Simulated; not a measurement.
input.yaml for Rb₃Mg

```yaml
crystal:
  lattice:
    - [-2.517592, 7.282531, 3.711235]
    - [2.517592, -7.282531, 3.711235]
    - [2.517592, 7.282531, -3.711235]
  atoms:
    - { symbol: Rb, position: [0.240516, 0.949149, 0.291367] }
    - { symbol: Rb, position: [0.909617, 0.409617, 0.5] }
    - { symbol: Rb, position: [0.657782, 0.949149, 0.708633] }
    - { symbol: Mg, position: [0.358756, 0.358756, 0.0] }
basis: {}
kpoints:
  mp_grid: { grid: [4, 4, 4] }
hamiltonian:
  xc: pbe
scf:
  occupations: { method: gaussian, width: 0.1 }
output:
  forces: true
  stress: true
  eigenvalues: true
```

Command:

```bash
dft run input.yaml --threads 1 --pin off --max-ram 1331MiB --backend cpu --events-out ev --progress --plain --runs-dir out
```

From the log (HF is the Harris–Foulkes energy, dr2 the density residual in eV):

```text
Pseudopotential: Rb, paw, valence charge 9, recommended cutoff 420 eV (normal)
Pseudopotential: Mg, paw, valence charge 10, recommended cutoff 420 eV (normal)
Crystal: 4 atoms, lattice volume = 272.174 Å³
Basis set: ecut = 420 eV, 5337 PW (Γ), exchange–correlation on 120×120×120 points (8 copies of the dense FFT grid, shifted against one another)
Bands: 23, of which v1, the nominal top of the filled ones, is band 19 counted from 1 (18 counted from 0)
Symmetry: 4 space group operations
Space group: Imm2 (ITA 44), of the structure as read, at distance tolerance 6.5e-5 Å
k-points: 18 of 64 (time reversal used)
Initial density: superposition of atomic densities, corrected by the library's trained network
SCF iter   1: HF=-11725.228788 eV  Δρ=8.29e-4  dr2=8.05e-3
SCF iter   2: HF=-11725.229019 eV  Δρ=6.55e-4  dr2=6.24e-3
SCF iter   3: HF=-11725.228711 eV  Δρ=3.41e-4  dr2=1.75e-3
SCF iter   4: HF=-11725.228424 eV  Δρ=1.98e-4  dr2=2.15e-4
   ...
SCF iter   7: HF=-11725.228357 eV  Δρ=1.55e-5  dr2=1.94e-6
SCF iter   8: HF=-11725.228357 eV  Δρ=8.04e-6  dr2=5.65e-7
SCF iter   9: F=-11725.228357 eV  HF=-11725.228357 eV  Δρ=2.98e-6  dr2=6.13e-8
SCF 1 converged in 9 iterations: F = -11725.228357 eV  dr2 = 6.13e-8
SCF converged after 9 iterations
Free energy (F): -11725.228357 eV
E sigma→0 (E₀):  -11725.223600 eV
Entropy (-TS):   -0.009513 eV (-2.378 meV/atom)
Fermi energy:    2.549234 eV
--- Forces (eV/Å), atoms counted from 1 ---
  atom   1  Rb     0.00000000    -0.00793451    -0.01578607
  atom   2  Rb     0.00000000     0.00000000    -0.00018870
  atom   3  Rb     0.00000000     0.00793451    -0.01578607
  atom   4  Mg     0.00000000     0.00000000     0.03176515
--- Stress (GPa, compression-positive) ---
       -0.245995       0.000000       0.000000
        0.000000       0.175639       0.000000
        0.000000       0.000000       0.050822
  P = ⅓ Tr σ = -0.0065 GPa (-0.065 kbar)
```

The inputs are trials, many of them unsound on purpose. Their numbers show the effect of the settings and aren't properties of the material.

Time and hardware: of two timed runs behind this (PBE single point; inputs of 4 atoms), the shorter took 5.4 s of wall time and the longer 5.5 s, on one thread (processor not recorded). The program was a development build.
